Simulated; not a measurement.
Sensitivity of the gradients in BeH2O2 to the input

Cell: an entry of the Crystallography Open Database (COD), atoms as given.

```cif
data_BeH2O2
_symmetry_space_group_name_H-M 'P2_12_12_1'
_symmetry_Int_Tables_number 19
_cell_length_a 4.5328
_cell_length_b 4.6252
_cell_length_c 7.0379
_cell_angle_alpha 90.000
_cell_angle_beta 90.000
_cell_angle_gamma 90.000
loop_
_atom_site_label
_atom_site_type_symbol
_atom_site_symmetry_multiplicity
_atom_site_Wyckoff_symbol
_atom_site_fract_x
_atom_site_fract_y
_atom_site_fract_z
Be Be 4 a 0.0304 0.7073 0.6259
H5 H 4 a 0.2686 0.0958 0.5577
H9 H 4 a 0.3531 0.4372 0.7790
O13 O 4 a 0.1915 0.1059 0.0426
O17 O 4 a 0.1571 0.4218 0.7316
```

One atom of each set is listed.

Reference run. Method: Kohn–Sham DFT, PBE, plane waves and PAW, scalar-relativistic, 420 eV cutoff, Γ-centred 5×5×3 k-points, Fermi–Dirac smearing 0.02 eV.

Q: The input is changed as follows: `basis.ecutrho_ratio`: not typed → 12; `total_charge`: not typed → 1; `kpoints.mp_grid.grid`: [5, 5, 3] → [3, 3, 2]. What happens to V_zz (10²¹ V/m²) and η?

A: 

| site | V_zz reference | η reference | V_zz changed | η changed |
| --- | --- | --- | --- | --- |
| Be | 0.067 | 0.25 | 0.074 | 0.24 |
| H5 | 4.47 | 0.05 | 4.47 | 0.04 |
| H9 | 4.60 | 0.04 | 4.62 | 0.03 |
| O13 | 10.87 | 0.52 | 9.00 | 0.32 |
| O17 | 10.59 | 0.52 | 8.94 | 0.24 |

The largest change of V_zz is on O13, from 10.87 to 9.00. In per cent, |V_zz| changes by 0 on H, -17 to -16 on O (all sites that start above 2). Where |V_zz| stays above 0.1, η moves most on O17, from 0.52 to 0.24. The changed cell holds a charge of +1 on a uniform background, so it isn't the neutral crystal. It has an odd number of electrons and no spin polarisation, so the extra carrier is shared by both spins and spread out, where a real one carries spin and can localise. The gap no longer holds the Fermi energy in the changed run, so its gradients also hang on the k-mesh and the smearing. SCF iterations: 6 and 8. In the changed run the k-mesh is coarser than the standard one, so its values aren't converged ones.

On the reference run: The calculated pressure of 6 GPa (PBE) comes largely from the unrelaxed atoms: it is 0.7 GPa once they are relaxed in the same cell. The largest force is 1.3 eV/Å, so the atoms aren't at the calculated equilibrium and relaxing them would move these values.

Timing: 3 timed runs behind this (inputs of 20 atoms) took 8 to 45 s of wall time each, on one thread of Intel Xeon Platinum 8488C (Sapphire Rapids). Launch command: `dft run input.yaml --threads 1 --pin off --max-ram 2560MiB --backend cpu --events-out ev --progress --plain --runs-dir out`. The hosts were shared, so the times are rough. The program was a development build.
